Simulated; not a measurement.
The calculation used DFT PBE, scalar-relativistic, plane waves, PAW. All cells share a 420 eV cutoff and Γ-centred k meshes spaced at most about 0.3 Å⁻¹ (about 0.25 or finer for metals, 2π included). Spin is collinear.

These are static total energies at zero pressure.

Question: Order these relaxed structures of FeGe by energy, lowest first, with the energy over the lowest of them.
A.
(parallel moments up to 1.4 μB)
```
Ge Fe
1.0
     4.95938    0.00000    0.00000
    -2.47969    4.29495    0.00000
     0.00000    0.00000    4.05164
Ge Fe
3 3
Direct
  0.00000 0.00000 0.00000
  0.33333 0.66667 0.50000
  0.66667 0.33333 0.50000
  0.50000 0.00000 0.00000
  0.50000 0.50000 0.00000
  0.00000 0.50000 0.00000
```

B.
(parallel moments up to 2.2 μB)
```
Ge Fe
1.0
     0.00000    2.47284    2.47284
     2.47284    0.00000    2.47284
     2.47284    2.47284    0.00000
Ge Fe
1 1
Direct
  0.50000 0.50000 0.50000
  0.00000 0.00000 0.00000
```

Answer: A (0 meV/atom), B (500 meV/atom). Forms: A CoSn type, P6/mmm; B rock salt type, Fm-3m. Counting Ge atoms around Fe (those within 1.25 times the shortest such distance or 1.15 times the sum of covalent radii, 1.27 where that leaves under three): A has Fe 6; B has Fe 6. Origin: A, reached from a Materials Project cell; B, invented.

The magnetic state reached may not be the lowest. Cells relaxed within their symmetry can be saddle points. Some candidate types were left out of the draw beforehand, so a known form may be missing.
